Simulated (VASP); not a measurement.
## Y2C in VASP: convergence with k mesh

Input of the first run (k mesh 2 × 2 × 2); the others differ in this setting and in those tied to it:

The input INCAR:

```
SYSTEM = Y2C
PREC = Accurate
ENCUT = 520
EDIFF = 1E-6
ISMEAR = 0
SIGMA = 0.02
LREAL = .FALSE.
LASPH = .TRUE.
NELM = 60
ALGO = Normal
ISIF = 2
LWAVE = .FALSE.
LCHARG = .FALSE.
METAGGA = R2SCAN
LMIXTAU = .TRUE.
```

Contents of KPOINTS:

```
regular mesh
0
G
  2 2 2
  0 0 0
```

File POSCAR:

```
Y2C
1.0
    1.8124150000      1.0463982881      5.9880000000
   -1.8124150000      1.0463982881      5.9880000000
    0.0000000000     -2.0927965763      5.9880000000
Y C
2 1
Direct
    0.7420700000      0.7420700000      0.7420700000
    0.2579300000      0.2579300000      0.2579300000
    0.0000000000      0.0000000000      0.0000000000
```

Potentials or basis: VASP PAW PBE potentials, release 64 (Y_sv, C).

The run is started by

```bash
$ cat potpaw_PBE.64/Y_sv/POTCAR potpaw_PBE.64/C/POTCAR > POTCAR
$ mpirun -np 1 vasp_std > vasp.out
```

Hardware: 1 thread of Intel(R) Xeon(R) Platinum 8488C (Sapphire Rapids), on a shared host.

| k mesh | energy less the tightest run, at zero smearing (meV/atom) | pressure (GPa) | largest force (eV/Å) | gap on the mesh (eV) | SCF cycles | CPU time (s) | peak memory (GiB) |
| --- | --- | --- | --- | --- | --- | --- | --- |
| 2 × 2 × 2 | 85.87 | -4.03 | 0.885 | 0.051 | 28 | 90 | 0.38 |
| 3 × 3 × 3 | -8.90 | 0.33 | 0.301 | 0.203 | 21 | 83 | 0.38 |
| 4 × 4 × 4 | -1.72 | -0.13 | 0.387 | 0.000 | 21 | 140 | 0.38 |
| 5 × 5 × 5 | 1.18 | 0.33 | 0.300 | 0.000 | 20 | 180 | 0.38 |
| 6 × 6 × 6 | -1.56 | 0.59 | 0.318 | 0.000 | 19 | 260 | 0.4 |
| 8 × 8 × 8 | 0.00 | 0.65 | 0.265 | 0.000 | 21 | 600 | 0.42 |
| 10 × 10 × 10 | timed out after 960 s | - | - | - | - | - | - |
| 12 × 12 × 12 | timed out after 960 s | - | - | - | - | - | - |
| 14 × 14 × 14 | timed out after 960 s | - | - | - | - | - | - |

Against the tightest run, the pressure stays within 0.1 GPa from 6 × 6 × 6 on; the gap on the mesh stays within 0.01 eV from 4 × 4 × 4 on. Not settled before the last step: the energy (to 1 meV/atom), the largest force (to 0.005 eV/Å). Meshes of other sizes hit other points, so gaps and Fermi surfaces needn't settle smoothly. The tightest run that finished is the yardstick and may itself not be fully converged.

Caveat, for the tightest run too: the PAW data sets were made with another functional, which shifts forces and pressure a little.
